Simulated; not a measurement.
Crystal: CuO (Tenorite).

```
Cu O
1.0
     2.34185   -1.71130    0.00000
     2.34185    1.71130    0.00000
    -0.85003    0.00000    5.05787
Cu O
2 2
Cartesian
  0.7459 -0.8557 2.5289
  1.1709 0.8557 0.0000
  1.7043 0.2793 3.7934
  2.1293 -0.2793 1.2645
```

Base run:

| Property | Result |
| --- | --- |
| Program | unnamed code |
| Functional | LDA |
| Potentials or basis | built-in PAW |
| Cutoff | 420 eV (not typed: the program's choice for these potentials) |
| k mesh | 10 × 10 × 5 |
| Occupations | fermi-dirac, width 0.05 eV |
| Spin | no spin polarisation |
| Hubbard terms | Cu d U = 5.3 eV |

Its results: band gap on the k mesh none (metal or under the smearing width); pressure -6.9 GPa; largest force 0.339 eV/Å.

Question: The run is repeated on the same cell with these changes: functional from LDA to r2SCAN; cutoff from 420 eV (not typed: the program's choice for these potentials) to 500 eV (not typed: the program's choice for these potentials); hubbard terms from Cu d U = 5.3 eV to none; hubbard projectors from ortho-atomic (the default) to none. What comes out?

Answer: Band gap on the k mesh none (metal or under the smearing width); pressure -1.3 GPa; largest force 0.285 eV/Å.

Several settings changed at once, so the effect can't be laid on one alone.

Caveats: the run has no spin polarisation; the PAW data sets come from PBE, with cores solved anew for the run's functional, which leaves a small shift of forces and pressure; U without spin polarisation on a metal has little footing (some runs); semilocal functionals often make such compounds metallic where correlation or magnetic order opens a gap, which also shifts bond lengths (some runs).

Wall-clock times with 4 atoms in the input: LDA+U band structure, 4.4 s; r2SCAN band structure, 5.2 s. They ran on 2 threads of AMD EPYC 9R45 (Zen 5). Launch command: `dft run input.yaml --threads 2 --pin off --max-ram 5120MiB --backend cpu --events-out ev --progress --plain --runs-dir out`. Each time covers all that its run computed. The hosts were shared, and the program was a development build.
